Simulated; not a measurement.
## GePt$_{2}$: one atom moved along a line

Level of theory: DFT PBEsol, scalar-relativistic, plane waves, PAW. Settings: plane waves to 420 eV, k-mesh 6×6×12 (Γ-centred), Gaussian smearing 0.15 eV. Spin–orbit coupling is left out, which can shift energies with elements as heavy as these. No spin polarisation. Energies are free energies at this smearing, counted from the undisturbed cell; pressure is positive in compression.

Zero of the scan (relaxed at this level; it needn't be the usual structure):

```
CELL_PARAMETERS angstrom
6.76073 0.00000 0.00000
-3.38036 5.85496 0.00000
0.00000 0.00000 3.45868
ATOMIC_POSITIONS crystal
Ge 0.66667 0.33333 0.00000
Ge 0.33333 0.66667 0.00000
Ge 0.00000 0.00000 0.50000
Pt 0.62294 0.00000 0.50000
Pt 0.37706 0.37706 0.50000
Pt 0.00000 0.62294 0.50000
Pt 0.00000 0.28491 0.00000
Pt 0.71509 0.71509 0.00000
Pt 0.28491 0.00000 0.00000
```

Atom 3 (Ge) is moved by x along the Cartesian unit vector (-1.000, 0.000, 0.000); the cell and all other atoms stay fixed. The cell is metallic on the mesh throughout.

| x (Å) | ΔE (meV/cell) |
| --- | --- |
| -0.6000 | 2199.3 |
| -0.4800 | 1363.1 |
| -0.3600 | 747.2 |
| -0.2400 | 326.7 |
| -0.1200 | 81.4 |
| 0.0000 | 0.0 |
| 0.2400 | 361.2 |
| 0.3600 | 886.3 |
| 0.4800 | 1774.9 |
| 0.6000 | 3233.9 |

Predict the pressure (GPa) at each point.

```csv
x (Å),pressure (GPa)
-0.6000,9.8
-0.4800,6.2
-0.3600,3.5
-0.2400,1.6
-0.1200,0.4
0.0000,0.0
0.2400,1.7
0.3600,3.9
0.4800,7.4
0.6000,12.5
```

Cost: 10 runs of about 14 core-minutes in all, on Intel Xeon Processor @ 2.70GHz (shared hosts).